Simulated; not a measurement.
Crystal: ThTi2O6.

```
CELL_PARAMETERS angstrom
4.91100 -1.91200 0.00000
4.91100 1.91200 0.00000
-3.39392 0.00000 6.16333
ATOMIC_POSITIONS crystal
Th 0.00834 0.00560 0.99130
Ti 0.19416 0.17291 0.60798
Ti 0.83249 0.82818 0.39733
O 0.33015 0.35886 0.87809
O 0.65061 0.65351 0.09719
O 0.05079 0.00752 0.69095
O 0.99845 0.95495 0.30696
O 0.68935 0.68737 0.57259
O 0.30972 0.27015 0.40480
```

The cell isn't the ideal one: atoms moved at random, drawn with an rms of 0.1 Å.

| Property | Result |
| --- | --- |
| Program | unnamed code |
| Task | relaxation of cell and atoms |
| Functional | PBEsol |
| Dispersion | D4 |
| Potentials or basis | built-in PAW |
| Cutoff | 420 eV (not typed: the program's choice for these potentials) |
| k mesh | 6 × 6 × 4 |
| Occupations | fermi-dirac, width 0.05 eV |
| Spin | no spin polarisation |

At the start: volume 12.86 Å³/atom.

How do energy, volume and symmetry change on relaxing?

It ends after 10 steps and the volume is 12.56 Å³/atom (-2.3 %); space group C2/m (No. 12, to 0.05 Å).

Step by step:
| step | energy change (eV) | largest force (eV/Å) | volume (Å³) |
| --- | --- | --- | --- |
| 1 | 0.0000 | 1.7531 | 115.75 |
| 2 | -0.3504 | 1.0174 | 113.69 |
| 3 | -0.4607 | 0.5906 | 113.73 |
| 4 | -0.4911 | 0.5101 | 113.59 |
| 5 | -0.5194 | 0.5022 | 113.42 |
| 6 | -0.5380 | 0.0475 | 113.07 |
| 7 | -0.5383 | 0.0111 | 113.11 |
| 8 | -0.5288 | 0.0108 | 113.11 |
| 9 | -0.5292 | 0.0048 | 113.03 |
| 10 | -0.5288 | 0.0047 | 113.03 |

Final structure:
```yaml
crystal:
  lattice:
    - [4.90617, -1.89795, -0.02894]
    - [4.90614, 1.89785, -0.02896]
    - [-3.42691, 0.00001, 6.08949]
  atoms:
    - { symbol: Th, position: [0.00711, 0.99322, 0.99413] }
    - { symbol: Ti, position: [0.18403, 0.17020, 0.60138] }
    - { symbol: Ti, position: [0.83021, 0.81627, 0.38690] }
    - { symbol: O, position: [0.35164, 0.33772, 0.88985] }
    - { symbol: O, position: [0.66260, 0.64873, 0.09841] }
    - { symbol: O, position: [0.03118, 0.01742, 0.68270] }
    - { symbol: O, position: [0.98305, 0.96905, 0.30557] }
    - { symbol: O, position: [0.73104, 0.71713, 0.59224] }
    - { symbol: O, position: [0.28320, 0.26932, 0.39602] }
```

Caveat: the plane-wave basis is chosen anew once the cell has moved, so the energies of steps on either side of that aren't comparable; the pressure holds a Pulay correction of +0.7 GPa for the finite cutoff; the PAW data sets come from PBE, with cores solved anew for the run's functional, which leaves a small shift of forces and pressure.

The PBEsol+D4 cell relaxation behind this (9 atoms in its input) took 1.8 min on 4 threads of Arm Neoverse V1, with a peak memory of 0.64 GiB. Command: `dft run input.yaml --threads 4 --pin off --max-ram 10240MiB --backend cpu --events-out ev --progress --plain --runs-dir out`. The host was shared, and the program was a development build.
